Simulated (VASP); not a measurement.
Set up this calculation in VASP 6.6.1, as the native input.

```yaml
Task: single point
Functional: PBE
Potentials_or_basis: VASP PAW PBE potentials, release 64 (Cu, W_sv, S)
Cutoff: 520 eV
k_mesh: 4 × 4 × 4
Occupations: gaussian, width 0.1 eV
Spin: no spin polarisation
Dipole_correction: no
Further_INCAR_settings: ALGO = Normal; EDIFF = 1e-07; NBANDS = 39
```

The structure of Cu2WS4 lies in POSCAR:

```
Cu2WS4
1.0
   -2.7121021700      2.7121021700      5.2565774900
    2.7121021700     -2.7121021700      5.2565774900
    2.7121021700      2.7121021700     -5.2565774900
Cu W S
2 1 4
Direct
    0.5000000000      0.0000000000      0.5000000000
    0.0000000000      0.5000000000      0.5000000000
    0.0000000000      0.0000000000      0.0000000000
    0.8839645400      0.3603647600      0.0000000000
    0.3603647600      0.8839645400      0.0000000000
    0.1160354600      0.1160354600      0.4764002300
    0.6396352100      0.6396352100      0.5235997400
```

The cell comes from a database or a generator and needn't be the stable form of this composition.

One way to write it, as run:

INCAR

```
SYSTEM = Cu2WS4
PREC = Accurate ; ENCUT = 520
EDIFF = 1E-7 ; ISMEAR = 0
SIGMA = 0.1 ; LREAL = .False.
LASPH = .True. ; NELM = 100
ALGO = Normal ; ISIF = 2
LWAVE = .False. ; LCHARG = .False.
GGA = PE ; NBANDS = 39
```

KPOINTS

```
regular mesh
0
Gamma
  4 4 4
  0 0 0
```

Potentials or basis: VASP PAW PBE potentials, release 64 (Cu, W_sv, S).

Launch:

```bash
$ cat potpaw_PBE.64/Cu/POTCAR potpaw_PBE.64/W_sv/POTCAR potpaw_PBE.64/S/POTCAR > POTCAR
$ mpirun -np 1 vasp_std > vasp.out
```

Results of the run:

The pressure is 2.3 GPa. The largest force is 0.293 eV/Å and the band gap on the k mesh is 1.55 eV, indirect (least direct gap 1.88 eV).

Caveat: spin-orbit coupling is left out, which moves the levels of the heavy elements.

It took 2 min on 1 thread of Intel(R) Xeon(R) Platinum 8488C (Sapphire Rapids) (shared host), peak memory 0.35 GiB.
